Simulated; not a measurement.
Method: DFT r2SCAN, scalar-relativistic, plane waves, PAW.

Structure of HgS:

```xyz
6
Lattice="4.2652 0.0000 0.0000 -2.1326 3.6937 0.0000 0.0000 0.0000 9.6284" Properties=species:S:1:pos:R:3 pbc="T T T"
Hg    3.1742    0.0000    6.4189
Hg   -1.5871    2.7489    3.2095
Hg    0.5455    0.9448    0.0000
S     2.0166    0.0000    1.6047
S    -1.0083    1.7464    8.0236
S     1.1243    1.9473    4.8142
```

Cutoff 500 eV; k points 12×12×4 on the computed 6-atom cell (Γ-centred); Gaussian smearing, width 0.02 eV; no spin polarisation.

Levels along Γ–M–K–Γ–A–L–H–A | L–M | H–K, in eV from a zero inside the gap, sorted by energy at each point. Points in fractions of the primitive reciprocal vectors: Γ (0.000 0.000 0.000), M (0.500 0.000 0.000), K (0.333 0.333 0.000), A (0.000 0.000 0.500), L (0.500 0.000 0.500), H (0.333 0.333 0.500).
```tsv
point	k (1/Å, with 2π)	band 36	band 37	band 38	band 39	band 40	band 41	band 42
Γ	0.000	-2.31	-1.20	-0.99	-0.99	0.95	2.86	2.86
-	0.425	-2.37	-1.92	-1.44	-1.17	1.87	2.60	3.27
M	0.851	-2.77	-1.90	-1.60	-1.48	1.34	2.52	2.62
-	1.096	-2.68	-1.95	-1.75	-1.73	1.61	2.41	2.90
K	1.342	-3.39	-2.03	-1.67	-1.67	2.12	2.24	2.24
-	1.833	-2.42	-1.93	-1.86	-1.19	2.22	2.46	3.11
Γ	2.324	-2.31	-1.20	-0.99	-0.99	0.95	2.86	2.86
-	2.487	-2.17	-1.11	-1.04	-0.95	1.21	2.51	2.71
A	2.650	-2.16	-1.07	-0.98	-0.98	1.83	1.83	2.57
-	3.075	-2.35	-1.73	-1.53	-1.20	2.02	2.34	3.09
L	3.501	-2.57	-2.57	-1.55	-1.53	1.62	2.22	2.62
-	3.746	-2.90	-2.60	-1.91	-1.45	2.01	2.23	3.19
H	3.991	-2.90	-2.60	-2.60	-1.51	2.22	2.87	2.87
-	4.483	-2.38	-1.80	-1.64	-1.37	2.09	2.38	3.10
A	4.974	-2.16	-1.07	-0.98	-0.98	1.83	1.83	2.57
L	4.974	-2.57	-2.57	-1.55	-1.53	1.62	2.22	2.62
-	5.137	-2.69	-2.21	-1.62	-1.46	1.65	1.99	2.82
M	5.300	-2.77	-1.90	-1.60	-1.48	1.34	2.52	2.62
H	5.300	-2.90	-2.60	-2.60	-1.51	2.22	2.87	2.87
-	5.463	-3.10	-2.26	-2.20	-1.47	2.13	2.42	2.66
K	5.626	-3.39	-2.03	-1.67	-1.67	2.12	2.24	2.24
```

Spin-orbit coupling is left out, which matters for the bands of heavy elements.

Cost: 1 run of about 4.7 core-minutes, on Intel Xeon Platinum 8488C (Sapphire Rapids) (shared hosts).